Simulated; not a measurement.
**Notes on a calculation: LaTaO4**

**The experiment.** The Crystallography Open Database holds a cell as deposited of orthorhombic LaTaO4 (space group Cmc2_1), temperature not stated (2015, doi:10.1039/c4dt03721a): axes, shortest first, 3.946, 5.664, 14.706 Å, 13.70 Å³/atom.

Method: PBE, scalar-relativistic; no spin polarisation; PAW, 420 eV, Γ-centred 6×6×4 mesh, 0.05 eV Gaussian smearing; PAW files: the program's generated set soft_2.

The chain of runs began from a cell as deposited in COD, expanded in volume.

Starting cell, 1 % over the database's volume:

```yaml
crystal:
  lattice:
    - [1.97940, -7.34487, 0.00000]
    - [1.97940, 7.34487, 0.00000]
    - [0.00000, 0.00000, 5.68312]
  atoms:
    - { symbol: La, position: [0.83240, 0.16760, 0.82120] }
    - { symbol: La, position: [0.16760, 0.83240, 0.32120] }
    - { symbol: Ta, position: [0.58590, 0.41410, 0.78080] }
    - { symbol: Ta, position: [0.41410, 0.58590, 0.28080] }
    - { symbol: O, position: [0.69920, 0.30080, 0.57840] }
    - { symbol: O, position: [0.30080, 0.69920, 0.07840] }
    - { symbol: O, position: [0.66200, 0.33800, 0.04860] }
    - { symbol: O, position: [0.33800, 0.66200, 0.54860] }
    - { symbol: O, position: [0.08470, 0.91530, 0.75040] }
    - { symbol: O, position: [0.91530, 0.08470, 0.25040] }
    - { symbol: O, position: [0.53110, 0.46890, 0.43860] }
    - { symbol: O, position: [0.46890, 0.53110, 0.93860] }
```

The runs in order:

```csv
run,level,k-mesh,kind,V (Å³/atom),P (GPa),E − E(final) (meV/atom),gap on the mesh (eV)
1,PBE,6×6×4,cell and atoms relaxed,14.05,0.0,0.0,3.48
```

The cell is relaxed to zero pressure at this level.

The final structure (symmetry read at 0.01 Å). The structure is orthorhombic, space group Cmc2_1 (No. 36). The conventional cell has a = 3.969 Å, b = 14.982 Å, c = 5.669 Å, α = 90.00°, β = 90.00°, γ = 90.00°. La (site symmetry m) is surrounded by 7 O at 2.39 to 2.71 Å. Around Ta (site symmetry m) lie 6 O at 1.92 to 2.10 Å. Around O (site symmetry m) lie 1 Ta at 2.08 Å. O (site symmetry m) has 1 Ta at 1.92 Å as nearest neighbours. O (site symmetry m) has 2 Ta at 2.00 Å as nearest neighbours. O (site symmetry m) is surrounded by 2 Ta at 1.92 to 2.10 Å. (Neighbours are counted to 15 % beyond the shortest distance.)

| atom | site | symmetry | x | y | z |
| --- | --- | --- | --- | --- | --- |
| La | 4a | m.. | 0.5000 | 0.6755 | 0.8298 |
| Ta | 4a | m.. | 0.5000 | 0.9154 | 0.7811 |
| O | 4a | m.. | 0.5000 | 0.8017 | 0.5717 |
| O | 4a | m.. | 0.5000 | 0.8365 | 0.0479 |
| O | 4a | m.. | 0.0000 | 0.9115 | 0.7455 |
| O | 4a | m.. | 0.5000 | 0.9717 | 0.4420 |

At the final geometry the gap, band path included, is 3.46 eV. The equation of state gives B0 = 103 GPa and B0′ = 7.0. Against the elements' standard states, run alike and uncorrected, the formation energy is -3.23 eV/atom. The runs in the table took roughly 10 core-minutes.

**Against experiment.** PBE gives 3.969, 5.669, 14.982 Å and 14.05 Å³/atom, +2.6 % in volume (+0.8 % in length) from the database's cell. The axes miss by +0.6 %, +0.1 %, +1.9 %. PBE usually overestimates volumes by a few per cent. The static lattice also lacks zero-point motion and thermal expansion, roughly 0.9 to 2.1 % in volume at 300 K (room temperature assumed) by Grüneisen's rule, γ·3k_BT/(B0·V0) with γ of 1 to 2.5, so its own overestimate is larger than the figure. Spin–orbit coupling, left out, also moves the volume of such heavy elements' compounds.

Kohn–Sham gaps of semilocal functionals lie under measured ones, often by a third or more. Scalar-relativistic only: spin–orbit splittings of the heavy atoms' levels are missing.

Hardware used for the timed runs behind this: 4 threads of Arm Neoverse V2. The hosts were shared with other jobs. The program was a development build.
